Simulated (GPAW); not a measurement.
# PbSe (Pm-3m) in GPAW: equation of state with r2SCAN

Aim: the equation of state of PbSe with r2SCAN.

Everything below comes from runs of GPAW 26.7.0. Logs are shortened: lines on timing, memory, paths and dates and some standing lists are left out, and cuts for length are marked. The log counts tension as positive stress, the text compression.

### Step 1. The crystal as given

Symmetry: Pm-3m, No. 221, cubic system. The conventional cell has a = 3.784 Å, b = 3.784 Å, c = 3.784 Å, α = 90.00°, β = 90.00°, γ = 90.00°. Pb (site symmetry m-3m) has 8 Se at 3.28 Å as nearest neighbours. Around Se (site symmetry m-3m) lie 8 Pb at 3.28 Å.

Measurements of this composition are mostly on another form, of space group No. 225.

### Step 2. Equation of state, r2SCAN

run.py

```python
from ase.eos import EquationOfState
from ase.io import Trajectory, read
from ase.units import GPa
from gpaw import GPAW, PW

atoms = read('PbSe.cif')

traj = Trajectory('eos.traj', 'w')
volumes, energies = [], []
for x in [0.94, 0.96, 0.98, 1.0, 1.02, 1.04, 1.06]:
    a = atoms.copy()
    a.set_cell(atoms.cell * x**(1 / 3), scale_atoms=True)
    calc = GPAW(mode=PW(600),
                xc='MGGA_X_R2SCAN+MGGA_C_R2SCAN',
                kpts={'size': (7, 7, 7), 'gamma': True},
                occupations={'name': 'fermi-dirac', 'width': 0.05},
                nbands=19,
                convergence={'density': 1e-05, 'energy': 1e-05},
                maxiter=150,
                txt=f'eos-{x:.2f}.txt')
    a.calc = calc
    energies.append(a.get_potential_energy(force_consistent=True))
    volumes.append(a.get_volume())
    p = -a.get_stress()[:3].mean() / GPa
    calc.write(f'eos-{x:.2f}.gpw')
    traj.write(a)
    print(f'{x:.2f} {volumes[-1]:10.4f} A^3 {energies[-1]:14.6f} eV {p:9.3f} GPa', flush=True)

v0, e0, B = EquationOfState(volumes, energies, eos='birchmurnaghan').fit()
print(f'V0 = {v0:.4f} A^3, E0 = {e0:.6f} eV, B0 = {B / GPa:.2f} GPa')
```

PbSe.cif

```cif
data_PbSe
_cell_length_a 3.78432200
_cell_length_b 3.78432200
_cell_length_c 3.78432200
_cell_angle_alpha 90.00000000
_cell_angle_beta 90.00000000
_cell_angle_gamma 90.00000000
_space_group_name_H-M_alt 'Pm-3m'
_space_group_name_Hall '-P 4 2 3'
_space_group_IT_number 221
loop_
_space_group_symop_operation_xyz
'x,y,z'
'-x,-y,-z'
'-y,x,z'
'y,-x,-z'
'-x,-y,z'
'x,y,-z'
'y,-x,z'
'-y,x,-z'
'x,-y,-z'
'-x,y,z'
'-y,-x,-z'
'y,x,z'
'-x,y,-z'
'x,-y,z'
'y,x,-z'
'-y,-x,z'
'z,x,y'
'-z,-x,-y'
'z,-y,x'
'-z,y,-x'
'z,-x,-y'
'-z,x,y'
'z,y,-x'
'-z,-y,x'
'-z,x,-y'
'z,-x,y'
'-z,-y,-x'
'z,y,x'
'-z,-x,y'
'z,x,-y'
'-z,y,x'
'z,-y,-x'
'y,z,x'
'-y,-z,-x'
'x,z,-y'
'-x,-z,y'
'-y,z,-x'
'y,-z,x'
'-x,z,y'
'x,-z,-y'
'-y,-z,x'
'y,z,-x'
'-x,-z,-y'
'x,z,y'
'y,-z,-x'
'-y,z,x'
'x,-z,y'
'-x,z,-y'
loop_
_atom_site_label
_atom_site_type_symbol
_atom_site_symmetry_multiplicity
_atom_site_Wyckoff_symbol
_atom_site_fract_x
_atom_site_fract_y
_atom_site_fract_z
_atom_site_occupancy
Pb1 Pb 1 a 0.0000000000 0.0000000000 0.0000000000 1
Se1 Se 1 b 0.5000000000 0.5000000000 0.5000000000 1
```

Potentials or basis: GPAW PAW data sets (gpaw-data 1.2.1), pw.

On the command line:

```sh
OMP_NUM_THREADS=1 python run.py
```

The log of the run:

```text
__  _  _
 | _ |_)|_||  |
 |__||  | ||/\| - 26.7.0

Input parameters:
  mode=PW(ecut=600.0),
  convergence={'density': 1e-05, 'energy': 1e-05},
  kpts=MonkhorstPack(size=(7, 7, 7), gamma=True),
  maxiter=150,
  nbands=19,
  occupations=Occupations(name='fermi-dirac', width=0.05),
  xc=XC(name='MGGA_X_R2SCAN+MGGA_C_R2SCAN')

Diagonalizing LCAO Hamiltonian
Converting LCAO to pw mode
   .--------.
  /|        |
 * |        |
 | |   Se   |
 | |        |
 | .--------.
 |/        /
 Pb-------*

Atoms  # Å, Bohr magnetons
|   | symbol |        x |        y |        z |    initial magnetic moments |
|---|--------|----------|----------|----------|-----------------------------|
| 0 |     Pb | 0.000000 | 0.000000 | 0.000000 | ( 0.0000,  0.0000,  0.0000) |
| 1 |     Se | 1.853535 | 1.853535 | 1.853535 | ( 0.0000,  0.0000,  0.0000) |

Unit cell  # Å
| periodic |        x |        y |        z |  lengths |    angles |
|----------|----------|----------|----------|----------|-----------|
|      yes | 3.707069 | 0.000000 | 0.000000 | 3.707069 | 90.000000 |
|      yes | 0.000000 | 3.707069 | 0.000000 | 3.707069 | 90.000000 |
|      yes | 0.000000 | 0.000000 | 3.707069 | 3.707069 | 90.000000 |

Number of symmetries: 48
Symmetry operations  # r_c * U_cc + t_c -> r_c
|    | kind |            matrix            |
|----|------|------------------------------|
|  0 |  E   |  1, 0, 0,  0, 1, 0,  0, 0, 1 |
|  1 |  σ   |  1, 0, 0,  0, 1, 0,  0, 0,-1 |
|  2 |  σ   |  1, 0, 0,  0, 0, 1,  0, 1, 0 |
|  3 |  C4  |  1, 0, 0,  0, 0, 1,  0,-1, 0 |
|  4 |  C4  |  1, 0, 0,  0, 0,-1,  0, 1, 0 |
|  5 |  σ   |  1, 0, 0,  0, 0,-1,  0,-1, 0 |
|  6 |  σ   |  1, 0, 0,  0,-1, 0,  0, 0, 1 |
|  7 |  C2  |  1, 0, 0,  0,-1, 0,  0, 0,-1 |
|  8 |  σ   |  0, 1, 0,  1, 0, 0,  0, 0, 1 |
|  9 |  C2  |  0, 1, 0,  1, 0, 0,  0, 0,-1 |
| 10 |  C3  |  0, 1, 0,  0, 0, 1,  1, 0, 0 |
| 11 |  S6  |  0, 1, 0,  0, 0, 1, -1, 0, 0 |
| 12 |  S6  |  0, 1, 0,  0, 0,-1,  1, 0, 0 |
| 13 |  C3  |  0, 1, 0,  0, 0,-1, -1, 0, 0 |
| 14 |  C4  |  0, 1, 0, -1, 0, 0,  0, 0, 1 |
| 15 |  S4  |  0, 1, 0, -1, 0, 0,  0, 0,-1 |
| 16 |  C3  |  0, 0, 1,  1, 0, 0,  0, 1, 0 |
| 17 |  S6  |  0, 0, 1,  1, 0, 0,  0,-1, 0 |
| 18 |  σ   |  0, 0, 1,  0, 1, 0,  1, 0, 0 |
| 19 |  C4  |  0, 0, 1,  0, 1, 0, -1, 0, 0 |
| 20 |  C2  |  0, 0, 1,  0,-1, 0,  1, 0, 0 |
| 21 |  S4  |  0, 0, 1,  0,-1, 0, -1, 0, 0 |
| 22 |  S6  |  0, 0, 1, -1, 0, 0,  0, 1, 0 |
| 23 |  C3  |  0, 0, 1, -1, 0, 0,  0,-1, 0 |
| 24 |  S6  |  0, 0,-1,  1, 0, 0,  0, 1, 0 |
| 25 |  C3  |  0, 0,-1,  1, 0, 0,  0,-1, 0 |
| 26 |  C4  |  0, 0,-1,  0, 1, 0,  1, 0, 0 |
| 27 |  σ   |  0, 0,-1,  0, 1, 0, -1, 0, 0 |
| 28 |  S4  |  0, 0,-1,  0,-1, 0,  1, 0, 0 |
| 29 |  C2  |  0, 0,-1,  0,-1, 0, -1, 0, 0 |
| 30 |  C3  |  0, 0,-1, -1, 0, 0,  0, 1, 0 |
| 31 |  S6  |  0, 0,-1, -1, 0, 0,  0,-1, 0 |
| 32 |  C4  |  0,-1, 0,  1, 0, 0,  0, 0, 1 |
| 33 |  S4  |  0,-1, 0,  1, 0, 0,  0, 0,-1 |
| 34 |  S6  |  0,-1, 0,  0, 0, 1,  1, 0, 0 |
| 35 |  C3  |  0,-1, 0,  0, 0, 1, -1, 0, 0 |
| 36 |  C3  |  0,-1, 0,  0, 0,-1,  1, 0, 0 |
| 37 |  S6  |  0,-1, 0,  0, 0,-1, -1, 0, 0 |
| 38 |  σ   |  0,-1, 0, -1, 0, 0,  0, 0, 1 |
| 39 |  C2  |  0,-1, 0, -1, 0, 0,  0, 0,-1 |
| 40 |  σ   | -1, 0, 0,  0, 1, 0,  0, 0, 1 |
| 41 |  C2  | -1, 0, 0,  0, 1, 0,  0, 0,-1 |
| 42 |  C2  | -1, 0, 0,  0, 0, 1,  0, 1, 0 |
| 43 |  S4  | -1, 0, 0,  0, 0, 1,  0,-1, 0 |
| 44 |  S4  | -1, 0, 0,  0, 0,-1,  0, 1, 0 |
| 45 |  C2  | -1, 0, 0,  0, 0,-1,  0,-1, 0 |
| 46 |  C2  | -1, 0, 0,  0,-1, 0,  0, 0, 1 |
| 47 |  i   | -1, 0, 0,  0,-1, 0,  0, 0,-1 |

BZ-sampling:
  Number of BZ points: 343
  Number of IBZ points: 20

  Monkhorst-Pack size: [7, 7, 7]
  Monkhorst-Pack shift: [0, 0, 0]

K-points  # in reciprocal-cell coordinates
|     |                                coordinates |     weight |
|-----|--------------------------------------------|------------|
|   0 | (  0.00000000,   0.00000000,   0.00000000) | 0.00291545 |
|   1 | (  0.14285714,   0.00000000,   0.00000000) | 0.01749271 |
|   2 | (  0.14285714,   0.14285714,   0.00000000) | 0.03498542 |
|   3 | (  0.14285714,   0.14285714,   0.14285714) | 0.02332362 |
|   4 | (  0.28571429,   0.00000000,   0.00000000) | 0.01749271 |
|   5 | (  0.28571429,   0.14285714,   0.00000000) | 0.06997085 |
|   6 | (  0.28571429,   0.14285714,   0.14285714) | 0.06997085 |
|   7 | (  0.28571429,   0.28571429,   0.00000000) | 0.03498542 |
|   8 | (  0.28571429,   0.28571429,   0.14285714) | 0.06997085 |
|   9 | (  0.28571429,   0.28571429,   0.28571429) | 0.02332362 |
| ... |                                            |            |
|  19 | (  0.42857143,   0.42857143,   0.42857143) | 0.02332362 |

Plane wave coefficients: 1743
Cutoff: 600.0 eV

Spin-components: 1 (collinear spins)
Bands:           19
Projectors:      11
Spin-degeneracy: 2
Datatype:        complex128

Parallelization:
  kpt:    1
  domain: 1
  band:   1

Density:
  Valence electrons: 20.0
  Components: 1
  Grid points: [21 21 21]
  Charge: 0.0  # |e|

Potential:
  Grid points: [21 21 21]

species:
  Pb:
    name:    Lead
    Z:       82.0
    valence: 14
    core:    68
    charge:  0.0  # [|e|]
    compensation charges:
      type: gauss
      rc: 0.38  # [Å]
      lmax: 2
    cutoffs:
      filter: 2.36  # [Å]
      core: 2.43  # [Å]
    projectors
    | kind |    occ | energy [eV] | rcut [Å] |
    |------|--------|-------------|----------|
    |   6s |  2.000 |     -11.969 |    1.259 |
    |   6p |  2.000 |      -3.506 |    1.275 |
    |   5d | 10.000 |     -21.211 |    1.217 |
    |    s |        |      15.243 |    1.259 |
    |    p |        |      23.705 |    1.275 |
    |    d |        |       6.001 |    1.217 |

    Using partial waves for Pb as LCAO basis

  Se:
    name:    Selenium
    Z:       34.0
    valence: 6
    core:    28
    charge:  0.0  # [|e|]
    compensation charges:
      type: gauss
      rc: 0.27  # [Å]
      lmax: 2
    cutoffs:
      filter: 1.77  # [Å]
      core: 2.67  # [Å]
    projectors
    | kind |    occ | energy [eV] | rcut [Å] |
    |------|--------|-------------|----------|
    |   4s |  2.000 |     -17.277 |    0.847 |
    |   4p |  4.000 |      -6.512 |    1.005 |
    |    s |        |       9.935 |    0.847 |
    |    p |        |      20.699 |    1.005 |
    |    d |        |       0.000 |    0.847 |

    Using partial waves for Se as LCAO basis

Reference energy: -633377.995495  # eV

eigensolver:
  PPCG
  Converge bands: occupied
  niter=2

density mixing:
  MSR1-Mixer
  Pratt-step length: 0.05
  Maximum mixing coefficient: 0.75
  Old densities: 10
  SVD Regularization: 0.005
  Good broyden scale: 1.0
  Trust region scale: 1.0
  Backstep threshold: 4.0
  History deletion threshold: 6.0
  Fourier metric: weight=20.0, sigma=0.015

occupation numbers:
  Fermi-Dirac:
    width: 0.0500  # eV

poisson solver:
  ecut: 4800.0  # eV

xc functional:
  name: MGGA_X_R2SCAN+MGGA_C_R2SCAN with 2 nearest neighbor stencil

convergence criteria:
[... 6 lines left out ...]
|iter     | |      energy | eigst |  dens |
|---------|-|-------------|-------|-------|
|iter:   1| |  -37.895841 | -0.14 |       |
|iter:   2| |  -34.302761 | -1.01 | -1.20 |
|iter:   3| |-8009416.614603 | +6.20 | -1.19 |
|iter:   4| |   -0.035857 | +1.55 | +2.35 |
|iter:   5| |  -34.137036 | +1.22 | -0.36 |
|iter:   6| |  -34.006669 | -0.86 | -1.35 |
|iter:   7| |  -34.007507 | -2.23 | -1.61 |
|iter:   8| |  -34.012373 | -2.93 | -2.07 |
|iter:   9| |  -34.013955 | -3.45 | -2.48 |
|iter:  10| |  -34.014155 | -4.17 | -3.02 |
|iter:  11| |  -34.014154c| -5.73 | -3.56 |
|iter:  12| |  -34.014156c| -6.63 | -4.12 |
|iter:  13| |  -34.014155c| -7.88c| -4.83 |
|iter:  14| |  -34.014156c| -8.23c| -5.08c|

Converged in 14 steps
Energy contributions relative to reference atoms: (reference = -633377.995495)

Energy contributions:
  Kinetic:          27.737630
  Coulomb:         -26.386830
  Zero:             -0.124778
  External:          0.000000
  Xc:              -35.235209
  Entropy:          -0.009938
  Spinorbit:         0.000000
  ----------------------------
  Free energy:     -34.019124
  Extrapolated:    -34.014156

dipole moment: (-15.632244, -15.632244, -15.632244)  # |e|*Ang

Fermi level: 7.006
Eigenvalues  # (at kpt = [0.000, 0.000, 0.000])
| band index |      eig [eV] | occ [0-2] |
|------------|---------------|-----------|
|          0 |       -10.592 |     2.000 |
|        ... |               |           |
|          2 |       -10.418 |     2.000 |
|          3 |       -10.418 |     2.000 |
|          4 |       -10.418 |     2.000 |
|          5 |        -7.079 |     2.000 |
|          6 |         0.090 |     2.000 |
|          7 |         5.277 |     2.000 |
[... 9 lines left out ...]
|         17 |        20.686 |     0.000 |
|         18 |        20.686 |     0.000 |

No gap
No difference between direct/indirect transitions

Stress tensor  # eV/Ang^3
|         x |         y |         z |
|-----------|-----------|-----------|
| -0.014420 |  0.000000 |  0.000000 |
|  0.000000 | -0.014420 |  0.000000 |
|  0.000000 |  0.000000 | -0.014420 |

# Writing to eos-0.94.gpw (mode='')
```

Wall time 7.3 min (1 thread of Arm Neoverse V1, shared host); peak memory 1 GiB.

Results:

| Quantity | Value |
| --- | --- |
| Equilibrium volume | 26.61 Å³/atom (rough: see the caveat) |
| Bulk modulus | 50 GPa (rough) |

Energy against volume, from the lowest point:
| volume (Å³/atom) | energy (meV/atom) |
| --- | --- |
| 25.472 | 8.09 |
| 26.014 | 2.07 |
| 26.556 | 0.00 |
| 27.098 | 1.36 |
| 27.640 | 5.94 |
| 28.182 | 13.47 |
| 28.724 | 23.76 |

Caveat: the PAW data sets were made with another functional, which shifts forces and pressure a little. Spin-orbit coupling is left out, which matters for the levels of Pb.
